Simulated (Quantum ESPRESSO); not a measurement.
The system is CsH.

```
CELL_PARAMETERS angstrom
0.00000 3.18800 3.18800
3.18800 0.00000 3.18800
3.18800 3.18800 0.00000
ATOMIC_POSITIONS crystal
Cs 0.00000 0.00000 0.00000
H 0.50000 0.50000 0.50000
```

Base run:

| Property | Result |
| --- | --- |
| Program | Quantum ESPRESSO 7.5 |
| Functional | PBE |
| Potentials or basis | GBRV 1.5 PBE |
| Cutoff | 612 eV |
| Density cutoff | 4898 eV |
| k mesh | 8 × 8 × 8 |
| Occupations | fermi-dirac, width 0.05 eV |
| Spin | no spin polarisation |

Its results: band gap on the k mesh 2.33 eV, direct; pressure 0.2 GPa; electronic dielectric tensor (diagonal) 3.06.

**Question.** The run is repeated on the same cell with these changes: k mesh from 8 × 8 × 8 to 2 × 2 × 2. What comes out?

**Answer.** Band gap on the k mesh 2.26 eV, direct; pressure 0.8 GPa; electronic dielectric tensor (diagonal) 5.15.

Caveats: some runs use coarse meshes; on a mesh that holds Γ this program's dielectric tensor can be off by some percent beyond the error of the mesh; spin-orbit coupling is left out, which moves the levels of the heavy elements.

A k mesh can miss the band edges.

Of two timed runs behind this (inputs of 2 atoms), the shorter took 26 s of wall time and the longer 64 s, on one thread of Intel Xeon 6975P-C (Granite Rapids). The hosts were shared, so the times are rough.
